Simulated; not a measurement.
Method: DFT PBE, scalar-relativistic, plane waves, PAW. Settings: cutoff 420 eV, Γ-centred meshes spaced at most about 0.3 Å⁻¹, and about 0.25 Å⁻¹ or finer for metals (2π included), Gaussian smearing. No spin polarisation.

These are static total energies at zero pressure.

Task: Order these relaxed structures of MoBr₂ by energy, lowest first, with the energy over the lowest of them.
A.

```cif
data_structure
_symmetry_space_group_name_H-M 'C2/m'
_symmetry_Int_Tables_number 12
_cell_length_a 5.8364
_cell_length_b 3.3693
_cell_length_c 7.7984
_cell_angle_alpha 90.000
_cell_angle_beta 90.849
_cell_angle_gamma 90.000
_cell_volume 153.33
loop_
_atom_site_label
_atom_site_type_symbol
_atom_site_symmetry_multiplicity
_atom_site_Wyckoff_symbol
_atom_site_fract_x
_atom_site_fract_y
_atom_site_fract_z
_atom_site_occupancy
Mo1 Mo 2 a 0.00000 0.00000 0.00000 1
Br1 Br 4 i 0.83781 0.50000 0.22697 1
```

B.

```cif
data_structure
_symmetry_space_group_name_H-M 'Cmce'
_symmetry_Int_Tables_number 64
_cell_length_a 16.4816
_cell_length_b 12.1107
_cell_length_c 12.1086
_cell_angle_alpha 90.000
_cell_angle_beta 90.000
_cell_angle_gamma 90.000
_cell_volume 2416.92
loop_
_atom_site_label
_atom_site_type_symbol
_atom_site_symmetry_multiplicity
_atom_site_Wyckoff_symbol
_atom_site_fract_x
_atom_site_fract_y
_atom_site_fract_z
_atom_site_occupancy
Mo1 Mo 8 f 0.50000 0.57085 0.86335 1
Mo2 Mo 8 f 0.50000 0.36336 0.92919 1
Mo3 Mo 8 d 0.61372 0.00000 0.50000 1
Br1 Br 8 f 0.50000 0.15841 0.84163 1
Br2 Br 8 d 0.76973 0.00000 0.50000 1
Br3 Br 16 g 0.38804 0.70646 0.93412 1
Br4 Br 16 g 0.11190 0.06588 0.20653 1
```

Result: B (0 meV/atom), A (604 meV/atom). Forms: B Cmce; A C2/m. Counting Br atoms around Mo (those within 1.25 times the shortest such distance or 1.15 times the sum of covalent radii): B has Mo 5; A has Mo 6. Origin: A, invented; B, reached from a Materials Project cell.

Weakly bound directions are ill-defined at this level, which has no dispersion term (Cmce, C2/m), and this can change margins and order among such cells. Cells relaxed within their symmetry can be saddle points. Some types were kept out of the candidates beforehand, so the set may lack a known form.
